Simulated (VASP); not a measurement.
# Li4HN (I4_1/a) in VASP: further runs, part 2 of 2

VASP 6.6.1.

### Step 4. Single point, revPBE+D3

Input file run.py:

```python
from ase.calculators.vasp import Vasp
from ase.dft.bandgap import bandgap
from ase.io import read

atoms = read('Li4HN.xyz')
calc = Vasp(
    directory='calc',
    xc='revpbe',
    pp='PBE',
    setups='recommended',
    prec='Accurate',
    encut=520,
    ediff=1e-06,
    ismear=-1,
    sigma=0.1,
    lreal=False,
    lasph=True,
    nelm=80,
    algo='Normal',
    isif=2,
    lwave=False,
    lcharg=False,
    ivdw=11,
    kpts=[8, 8, 8],
    gamma=True,
    nbands=30,
)
atoms.calc = calc

print('energy (eV):', atoms.get_potential_energy())
print('free energy (eV):', atoms.get_potential_energy(force_consistent=True))
print('forces (eV/A):')
print(atoms.get_forces())
print('stress (eV/A^3, Voigt):', atoms.get_stress())
print('Fermi level (eV):', calc.get_fermi_level())
gap, top, bottom = bandgap(calc)
print('band gap (eV):', gap, 'from (spin, k, band)', top, 'to', bottom)
```

Input file Li4HN.xyz:

```xyz
12
Lattice="-2.4382500000 2.4382500000 4.9384500000 2.4382500000 -2.4382500000 4.9384500000 2.4382500000 2.4382500000 -4.9384500000" Properties=species:S:1:pos:R:3 pbc="T T T"
N      0.0000000000      0.0000000000      0.0000000000
N      0.0000000000      2.4382500000      2.4692250000
Li     1.0026084000      3.3842910000      0.9195393900
Li     0.9460410000      3.8738916000     -1.5496856100
Li     1.4356416000     -0.9460410000      5.8579893900
Li     1.4922090000     -1.4356416000      3.3887643900
Li     1.4356416000      1.4922090000      6.4881356100
Li     1.4922090000      1.0026084000     -0.9195393900
Li     1.0026084000      0.9460410000      1.5496856100
Li     0.9460410000      1.4356416000      4.0189106100
H      0.0000000000      0.0000000000      4.9384500000
H      2.4382500000      0.0000000000      2.4692250000
```

Potentials or basis: VASP PAW PBE potentials, release 64 (N, Li_sv, H).

On the command line:

```
> python run.py
```

Output:

```text
energy (eV): -44.600628969999995
free energy (eV): -44.60063299
forces (eV/A):
[[ 0.         -0.         -0.        ]
 [ 0.         -0.         -0.        ]
 [ 0.11783353 -0.05294698 -0.04193586]
 [-0.05294698 -0.11783353 -0.04193586]
 [-0.11783353  0.05294698 -0.04193586]
 [ 0.05294698  0.11783353 -0.04193586]
 [-0.11783353  0.05294698  0.04193586]
 [ 0.05294698  0.11783353  0.04193586]
 [ 0.11783353 -0.05294698  0.04193586]
 [-0.05294698 -0.11783353  0.04193586]
 [ 0.         -0.         -0.        ]
 [ 0.         -0.         -0.        ]]
stress (eV/A^3, Voigt): [ 2.21251058e-02  2.21251058e-02  2.05084118e-02  0.00000000e+00
 -0.00000000e+00  9.24991652e-09]
Fermi level (eV): 2.6167812
band gap (eV): 2.1111 from (spin, k, band) (0, np.int64(37), np.int64(17)) to (0, np.int64(0), np.int64(18))
```

OUTCAR:

```text
ENCUT = 520.000000
   EDIFF = 1.00e-06
   GGA = RE
   PREC = Accurate
   ISIF = 2
   ISMEAR = -1
   NELM = 80
   IVDW = 11
   LASPH = .TRUE.
   LREAL = .FALSE.
 IVDW          = 11

 ion  position               nearest neighbor table
   1  0.000  0.000  0.000-   3 2.02   5 2.02  10 2.02   8 2.02   4 2.07   9 2.07   7 2.07   6 2.07

   2  0.750  0.250  0.500-   7 2.02   9 2.02   6 2.02   4 2.02   8 2.07   5 2.07   3 2.07  10 2.07

   3  0.787  0.299  0.900-   1 2.02   2 2.07   7 2.17   4 2.52   6 2.52   9 2.52   9 2.52
   4  0.638  0.037  0.988-   2 2.02   1 2.07   8 2.17   3 2.52   5 2.52  10 2.52  10 2.52
   5  0.399  0.888  0.100-   1 2.02   2 2.07   9 2.17   6 2.52   4 2.52   7 2.52   7 2.52
   6  0.049  0.649  0.012-   2 2.02   1 2.07  10 2.17   3 2.52   5 2.52   8 2.52   8 2.52
   7  0.963  0.951  0.600-   2 2.02   1 2.07   3 2.17   8 2.52  10 2.52   5 2.52   5 2.52
   8  0.112  0.213  0.512-   1 2.02   2 2.07   4 2.17   7 2.52   9 2.52   6 2.52   6 2.52
   9  0.351  0.362  0.400-   2 2.02   1 2.07   5 2.17  10 2.52   8 2.52   3 2.52   3 2.52
  10  0.701  0.601  0.488-   1 2.02   2 2.07   6 2.17   7 2.52   9 2.52   4 2.52   4 2.52
  11  0.500  0.500  0.000-
  12  0.250  0.750  0.500-

  LATTYP: Found a body centered tetragonal cell.
 ALAT       =     4.8765000000
 C/A-ratio  =     2.0254075669

  Lattice vectors:

 A1 = (  -2.4382500000,   2.4382500000,   4.9384500000)
 A2 = (   2.4382500000,  -2.4382500000,   4.9384500000)
 A3 = (   2.4382500000,   2.4382500000,  -4.9384500000)

Analysis of symmetry for initial positions (statically):
=====================================================================
 Subroutine PRICEL returns:
 Original cell was already a primitive cell.

 Routine SETGRP: Setting up the symmetry group for a
 body centered tetragonal supercell.

 Subroutine GETGRP returns: Found  8 space group operations
 (whereof  4 operations were pure point group operations)
 out of a pool of 16 trial point group operations.

The static configuration has the point symmetry S_4 .
 The point group associated with its full space group is C_4h.

Analysis of symmetry for dynamics (positions and initial velocities):
=====================================================================
 Subroutine PRICEL returns:
 Original cell was already a primitive cell.

 Routine SETGRP: Setting up the symmetry group for a
 body centered tetragonal supercell.

[... 136 lines left out ...]
   NELECT =      36.0000    total number of electrons
   NUPDOWN=      -1.0000    fix difference up-down
   EMIN   =  10.00;   EMAX   =-10.00  energy-range for DOS
   EFERMI =   0.00;   METHOD = LEGACY
   ISMEAR =    -1;   SIGMA  =   0.10  broadening in eV -4-tet -1-fermi 0-gaus
   EFERMI_NEDOS =   21; number of points for ismear=-14 and -15
   IALGO  =     38    algorithm
   IMIX   =      4    mixing-type and parameters
     AMIX     =   0.40;   BMIX     =  1.00
     AMIX_MAG =   1.60;   BMIX_MAG =  1.00
  volume/ion in A,a.u.               =       9.79        66.04
  Fermi-wavevector in a.u.,A,eV,Ry     =   1.103841  2.085958 16.578230  1.218466
  Thomas-Fermi vector in A             =   2.240305
   LORBIT       =      0    0 simple, 1 ext, 2 COOP (PROOUT), +10 PAW based schemes
   GGA     = RE    functional components
   LHFCALC =     F    Hartree Fock is set to
   AEXX    =    0.0000 exact exchange contribution
   IVDW    =    11    specifies the selected vdW correction
   LEPSILON=     F    determine dielectric tensor
   LRPA    =     F    only Hartree local field effects (RPA)
 non-spin polarized calculation
  energy-cutoff  :      520.00
  volume of cell :      117.44
 maximum number of plane-waves:      3198
 NGX is ok and might be reduce to    48
   NGX = 23   NGY = 23   NGZ = 23

 number of electron      35.9999993 magnetization

 Free energy of the ion-electron system (eV)
  ---------------------------------------------------
  ext. energy  EPLUGINS =         0.00000000
  ---------------------------------------------------
  free energy    TOTEN  =       -41.66961365 eV

  energy without entropy =      -41.66960561  energy(sigma->0) =      -41.66960963

 E-fermi :   2.6168     XC(G=0):  -8.5043

 val. band max:        1.3867824587   @ k =  -0.3750  -0.2500  -0.2500
 cond. band min:       3.4979117587   @ k =   0.0000   0.0000   0.0000
 fundamental gap:      2.1111293001
 Fermi energy:         2.6167812023

 k-point     1 :       0.0000    0.0000    0.0000
  band No.  band energies     occupation
      1     -43.2129      2.00000
      2     -43.1500      2.00000
      3     -43.1216      2.00000
      4     -43.1216      2.00000
      5     -43.0811      2.00000
      6     -43.0811      2.00000
[... 781 lines left out ...]
     29      11.3006      0.00000
     30      11.4201      0.00000

 [... further k-points ...]

------------------------ aborting loop because EDIFF is reached ----------------------------------------

 Edisp (eV)   -2.93102

 E8    (eV) :    -1.1719

  FORCE on cell =-STRESS in cart. coord.  units (eV):
  Direction    XX          YY          ZZ          XY          YZ          ZX
  --------------------------------------------------------------------------------------
  -------------------------------------------------------------------------------------
  Total      -2.59832    -2.59832    -2.40846     0.00000     0.00000     0.00000
  in kB     -35.44833   -35.44833   -32.85810     0.00001     0.00000     0.00000
  external pressure =      -34.58 kB  Pullay stress =        0.00 kB

 VOLUME and BASIS-vectors are now :
 -----------------------------------------------------------------------------
  energy-cutoff  :      520.00
  volume of cell :      117.44
      direct lattice vectors                 reciprocal lattice vectors
    -2.438250000  2.438250000  4.938450000     0.000000000  0.205065108  0.101246342
     2.438250000 -2.438250000  4.938450000     0.205065108  0.000000000  0.101246342
     2.438250000  2.438250000 -4.938450000     0.205065108  0.205065108  0.000000000

 POSITION                                       TOTAL-FORCE (eV/Angst)
 -----------------------------------------------------------------------------------
      0.00000      0.00000      0.00000         0.000000     -0.000000     -0.000000
      0.00000      2.43825      2.46922         0.000000     -0.000000     -0.000000
      1.00261      3.38429      0.91954         0.117834     -0.052947     -0.041936
      0.94604      3.87389     -1.54969        -0.052947     -0.117834     -0.041936
      1.43564     -0.94604      5.85799        -0.117834      0.052947     -0.041936
      1.49221     -1.43564      3.38876         0.052947      0.117834     -0.041936
      1.43564      1.49221      6.48814        -0.117834      0.052947      0.041936
      1.49221      1.00261     -0.91954         0.052947      0.117834      0.041936
      1.00261      0.94604      1.54969         0.117834     -0.052947      0.041936
      0.94604      1.43564      4.01891        -0.052947     -0.117834      0.041936
      0.00000      0.00000      4.93845         0.000000     -0.000000     -0.000000
      2.43825      0.00000      2.46922         0.000000     -0.000000     -0.000000
 -----------------------------------------------------------------------------------
    total drift:                               -0.000000     -0.000000      0.000000

  FREE ENERGIE OF THE ION-ELECTRON SYSTEM (eV)
  ---------------------------------------------------
  free  energy   TOTEN  =       -44.6006329925 eV

  energy  without entropy=      -44.6006249471  energy(sigma->0) =      -44.60062897
```

INCAR:

```text
ENCUT = 520.000000
SIGMA = 0.100000
EDIFF = 1.00e-06
ALGO = Normal
GGA = RE
PREC = Accurate
ISIF = 2
ISMEAR = -1
NBANDS = 30
NELM = 80
IVDW = 11
LASPH = .TRUE.
LCHARG = .FALSE.
LWAVE = .FALSE.
LREAL = .FALSE.
```

Run time: 3.7 min. Hardware: 1 thread of Intel Xeon 6975P-C (Granite Rapids), shared host; peak memory 0.43 GiB.

Results:

```yaml
Free_energy: -44.6006 eV
Largest_force: 0.136 eV/Å
Band_gap_on_the_k_mesh: 2.11 eV, indirect (least direct gap 2.48 eV)
Dispersion_energy_per_atom: -0.244 eV
```

Forces on the atoms (eV/Å):
```
N    0.000  0.000  0.000
N    0.000  0.000  0.000
Li   0.118 -0.053 -0.042
Li  -0.053 -0.118 -0.042
Li  -0.118  0.053 -0.042
Li   0.053  0.118 -0.042
Li  -0.118  0.053  0.042
Li   0.053  0.118  0.042
Li   0.118 -0.053  0.042
Li  -0.053 -0.118  0.042
H    0.000  0.000  0.000
H    0.000  0.000  0.000
```

Levels at points of the mesh, in eV from the valence-band top:
```
           k point  band 15  band 16  band 17  band 18  band 19  band 20  band 21  band 22
(0.00, 0.00, 0.00)    -0.88    -0.82    -0.37    -0.37     2.11     4.26     4.54     4.80
(0.50, 0.00, 0.00)    -0.72    -0.55    -0.54    -0.25     2.43     2.96     4.19     5.59
(0.50, 0.50, 0.00)    -1.00    -1.00    -0.15    -0.15     3.60     3.60     4.64     4.64
(0.50, 0.50, 0.50)    -0.60    -0.60    -0.34    -0.34     4.09     4.09     4.53     4.53
```

Caveat: the cutoff is under 1.25 times the usual one of these potentials, so pressure, stress and relaxed cells hold a basis-set (Pulay) error; the PAW data sets were made with another functional, which shifts forces and pressure a little. A k mesh can miss the band edges.

### Step 5. The runs side by side

```tsv
level	potentials or basis	cutoff (eV)	smearing	gap on the mesh (eV)	pressure (GPa)	largest force (eV/Å)
PBE	VASP PAW PBE potentials, release 64 (N_GW, Li_GW, H_GW)	550	gaussian 0.05 eV	2.05	-0.1	0.07
PBE	VASP PAW PBE potentials, release 64 (Li_GW, N_GW, H_GW)	550	gaussian 0.05 eV	2.05	-0.1	0.07
revPBE+D3	VASP PAW PBE potentials, release 64 (N, Li_sv, H)	520	fermi-dirac 0.1 eV	2.11	-	0.14
```

Alike in all rows: task single point; no spin polarisation; cell as given; k mesh 8 × 8 × 8.

Caveats: the cutoff is under 1.25 times the usual one of these potentials, so pressure, stress and relaxed cells hold a basis-set (Pulay) error (some runs); the PAW data sets were made with another functional, which shifts forces and pressure a little (some runs).

Absolute energies hang on the potentials; compare differences alone.
